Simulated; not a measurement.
A run of the program is set up as follows.

The input input.yaml:

```yaml
crystal:
  lattice:
    - [2.865, 0.0, 0.0]
    - [0.0, 4.645, 0.0]
    - [0.0, 0.0, 4.045]
  atoms:
    - { symbol: Ru, position: [0.5, 0.5, 0.1508] }
    - { symbol: Ru, position: [0.0, 0.0, 0.8492] }
    - { symbol: B, position: [0.5, 0.691, 0.639] }
    - { symbol: B, position: [0.5, 0.309, 0.639] }
    - { symbol: B, position: [0.0, 0.191, 0.361] }
    - { symbol: B, position: [0.0, 0.809, 0.361] }
hamiltonian:
  xc: lda
  pseudopotentials: { kind: paw }
kpoints:
  mp_grid: { grid: [9, 6, 7] }
scf:
  occupations: { method: fermi_dirac, width: 0.05 }
output:
  forces: true
  stress: true
  eigenvalues: true
relax:
  f_tol: 0.01
  max_steps: 40
  cell: { stress_tol: 0.05 }
```

Potentials or basis: built-in PAW.

Launch:

```bash
$ dft run input.yaml --threads 2 --pin off --max-ram 5632MiB --backend cpu --events-out ev --progress --plain --runs-dir out
```

Question: What does it give for the relaxed volume?

Answer: 8.68 Å³/atom.

Question: Predict the band gap on the k mesh.

Answer: None (metal or under the smearing width).

Question: Estimate the relaxed cell.

Answer: a = 2.831 Å, b = 4.596 Å, c = 4.001 Å, α = 90.00°, β = 90.00°, γ = 90.00°.

Final structure:
```
Ru B
1.0
     2.83081    0.00000    0.00000
     0.00000    4.59562    0.00000
     0.00000    0.00000    4.00140
Ru B
2 4
Direct
  0.50000 0.50000 0.15111
  0.00000 0.00000 0.84889
  0.50000 0.69563 0.63709
  0.50000 0.30437 0.63709
  0.00000 0.19563 0.36291
  0.00000 0.80437 0.36291
```

Caveat: the PAW data sets come from PBE, with cores solved anew for the run's functional, which leaves a small shift of forces and pressure. LDA usually gives volumes a few per cent too small.

Cost: a run of the LDA cell relaxation behind this (6 atoms in its input) needed 20 s on 2 threads of Arm Neoverse V2, with a peak memory of 0.39 GiB. The host was shared, and the program was a development build.
